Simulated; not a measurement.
Write the native input for the program that does the following.

```
Task                : single point
Functional          : r2SCANh
Potentials or basis : built-in PAW
Cutoff              : 500 eV (not typed: the program's choice for these potentials)
k mesh              : 4 × 4 × 4
Occupations         : fermi-dirac, width 0.05 eV
Spin                : collinear spin, ferromagnetic start
Starting moments    : [1.0, 1.0, 1.0, 4.0] μB
```

MnNi3:

```
Ni Mn
1.0
     3.59300    0.00000    0.00000
     0.00000    3.59300    0.00000
     0.00000    0.00000    3.59300
Ni Mn
3 1
Direct
  0.50000 0.50000 0.00000
  0.50000 0.00000 0.50000
  0.00000 0.50000 0.50000
  0.00000 0.00000 0.00000
```

The input as run:

input

```
crystal:
  lattice:
    - [3.593, 0.0, 0.0]
    - [0.0, 3.593, 0.0]
    - [0.0, 0.0, 3.593]
  atoms:
    - { symbol: Ni, position: [0.5, 0.5, 0.0], spin: 1.0 }
    - { symbol: Ni, position: [0.5, 0.0, 0.5], spin: 1.0 }
    - { symbol: Ni, position: [0.0, 0.5, 0.5], spin: 1.0 }
    - { symbol: Mn, position: [0.0, 0.0, 0.0], spin: 4.0 }
hamiltonian:
  xc: r2scanh
  pseudopotentials: { kind: paw }
magnetization:
  spin_polarized: true
kpoints:
  mp_grid: { grid: [4, 4, 4] }
scf:
  occupations: { method: fermi_dirac, width: 0.05 }
output:
  forces: true
  stress: true
  eigenvalues: true
```

Results of the run:

```json
{
 "Pressure": "-5.6 GPa",
 "Band gap on the k mesh": "none (metal or under the smearing width)",
 "Net moment": "5.72 μB per cell",
 "Absolute moment": "7.26 μB per cell",
 "Site moments": "Ni +0.81; Mn +3.75 μB"
}
```

Caveat: the k mesh is coarse (spacing up to 0.44 Å⁻¹), so the values aren't converged, least of all with exact exchange; the magnetic or orbital state may not be the lowest; the PAW data sets come from PBE, with cores solved anew for the run's functional, which leaves a small shift of forces and pressure; the thresholds are loose for stress.

Run time: 40 s on 1 × NVIDIA H100 80GB HBM3 with 2 threads of AMD EPYC 7R13 Processor (Zen 3), on a shared host, peak memory 1.9 GiB.
